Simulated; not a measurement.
**Si (Fmmm), an elastic constant from a strain scan**

Level of theory: DFT LDA, scalar-relativistic, plane waves, PAW. Cutoff 420 eV, Γ-centred 14×14×14 k-points, Gaussian smearing of 0.15 eV. No spin polarisation. Energies are free energies at this smearing, counted from the undisturbed cell; pressure is positive in compression.

The undisturbed cell (relaxed at this level; this form isn't the usual structure):

```
Si
1.0
     0.00000    2.64735    4.58859
     2.43201    0.00000    4.58859
     2.43201    2.64735    0.00000
Si
4
Direct
  0.72972 0.27028 0.72972
  0.27028 0.72972 0.27028
  0.77443 0.77443 0.22557
  0.22557 0.22557 0.77443
```

The cell is strained by ε times the Voigt pattern (0, 0, 0, 0, 0, 1) (xx, yy, zz, yz, xz, xy; engineering shear) with fractional coordinates fixed. The cell holds 4 atoms in V0 = 59.09 Å³. The stress column is τ = (1/V0) dE/dε, got from the stress tensor σ (compression positive) at each point as −det(1 + εP) σ : P(1 + εP)⁻¹, with P the pattern as a tensor.

```csv
ε,ΔE (meV/atom),τ (GPa)
-0.0875,28.324,-6.732
-0.0750,21.078,-5.851
-0.0625,14.832,-4.983
-0.0500,9.616,-4.057
-0.0375,5.495,-3.092
-0.0250,2.492,-2.116
-0.0125,0.635,-1.094
0.0000,0.000,0.000
0.0125,0.635,1.094
0.0250,2.492,2.116
0.0375,5.495,3.092
0.0500,9.616,4.057
0.0625,14.832,4.983
0.0750,21.078,5.851
0.0875,28.324,6.732
0.1000,?,?
```

Task: Which combination of elastic constants does this scan measure, and how large is it?

Result: For small ε, τ = τ0 + Kε with K = pᵀCp, which for this pattern is C66 in the Cartesian frame shown. The parabola through τ at ε = -0.0125, 0 and 0.0125 has slope K = 88 GPa at zero. The energies per cell, E = NΔE, of the same two points give K = 2[E(ε₊)/ε₊ − E(ε₋)/ε₋]/[(ε₊ − ε₋)V0] = 88 GPa, in agreement. These are clamped-ion values.

Task: Predict the withheld row at ε = 0.1000 from the harmonic law, and compare.

Result: ΔE = V0(τ0 ε + Kε²/2)/N = 40.359 meV/atom and τ = 8.76 GPa. The calculation gives 36.589 meV/atom and 7.60 GPa: the energy lies 9 % below the harmonic value.

Forces appear on the atoms along this scan, and letting them relax would lower the energy and soften the response. In a metal these slopes depend on the k mesh and the smearing.

Cost: 9 runs of about 6.3 core-minutes in all, on Intel Xeon Platinum 8259CL (Skylake/Cascade Lake) (shared hosts).